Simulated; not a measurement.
## TlF: what symmetry allows forces and stress to be

```
CELL_PARAMETERS angstrom
0.00000 2.61908 3.05815
2.77032 0.00000 3.05815
2.77032 2.61908 0.00000
ATOMIC_POSITIONS crystal
Tl 0.97104 0.02896 0.02896
F 0.52896 0.47104 0.47104
```

Method: DFT PBE, scalar-relativistic, plane waves, PAW.

Cutoff 420 eV; k points 8×8×8 on the computed 2-atom cell (Γ-centred); Gaussian smearing, width 0.02 eV; no spin polarisation.

This distorted cell has space group Fmm2, with 4 operations.

Q: Without a calculation: in which directions can each atom feel a force?

A: A force must be left unchanged by every operation that keeps its atom in place, so it lies in the space that those operations leave fixed. Atoms that the group maps onto each other feel forces of one size.
| atom | site symmetry | operations at the site | equivalent to atom | allowed force (Cartesian) |
| --- | --- | --- | --- | --- |
| Tl1 | mm2 | 4 | 1 | along (1.00, 0.00, 0.00) |
| F2 | mm2 | 4 | 2 | along (1.00, 0.00, 0.00) |

That leaves 2 independent force components of 6, tied by 1 condition that the forces sum to zero, so 1 remains. A relaxation in this cell that keeps the symmetry moves the atoms in these directions alone.

Q: And the stress tensor?

A: It must be invariant under the point group, which leaves 3 independent components: yz, xz, xy vanish.

Q: Do the computed values obey this?

A: Yes. Forces (eV/Å):
```
Tl1 -0.273  0.000  0.000
F2   0.273  0.000  0.000
```

Stress (GPa, compression positive, xx yy zz yz xz xy): 5.18 5.78 -0.06 0.00 0.00 0.00. The program imposes the same operations on density, forces and stress, so this confirms the analysis and is no independent test of the calculation.

Spin–orbit coupling is left out, which can shift energies with elements as heavy as these.

Timing: the PBE single point behind this (2 atoms in its input) took 9.1 s of wall time on one thread (processor not recorded). Launch command: `dft run input.yaml --threads 1 --pin off --max-ram 1331MiB --backend cpu --events-out ev --progress --plain --runs-dir out`. The program was a development build.
